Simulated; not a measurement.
Space group Im-3m (No. 229). a = 6.367 Å, b = 6.367 Å, c = 6.367 Å, α = 90.00°, β = 90.00°, γ = 90.00°
```csv
atom,site,symmetry,x,y,z
Hg,8c,.-3m,0.2500,0.2500,0.2500
Pt,2a,m-3m,0.0000,0.0000,0.0000
```

Equation of state of this Hg4Pt structure (not necessarily the ground state), with shape and atoms relaxed at each volume where symmetry leaves them free. It has no gap at any of these volumes. Level of theory: DFT PBE, scalar-relativistic, plane waves, PAW.

Cutoff 420 eV; k points 8×8×8 on the computed 5-atom cell (Γ-centred); Gaussian smearing, width 0.10 eV; no spin polarisation.

| V (Å³/atom) | E − E(largest V) (meV/atom) | P (GPa) |
| --- | --- | --- |
| 22.710 | 58.31 | 11.73 |
| 23.485 | 11.37 | 7.83 |
| 24.259 | -18.54 | 4.66 |
| 25.033 | -34.59 | 2.08 |
| 25.807 | -39.38 | -0.02 |
| 26.582 | -35.06 | -1.70 |
| 27.356 | -23.46 | -3.00 |
| 28.388 | 0.00 | -4.21 |

Fit a third-order Birch–Murnaghan equation to E(V).

V0 = 25.80 Å³/atom, B0 = 62 GPa, B0' = 6.4.

Spin-orbit coupling is left out, which matters for the bands of heavy elements.

Cost: 8 runs of about 1.9 core-minutes in all, on Arm Neoverse V1 (shared hosts).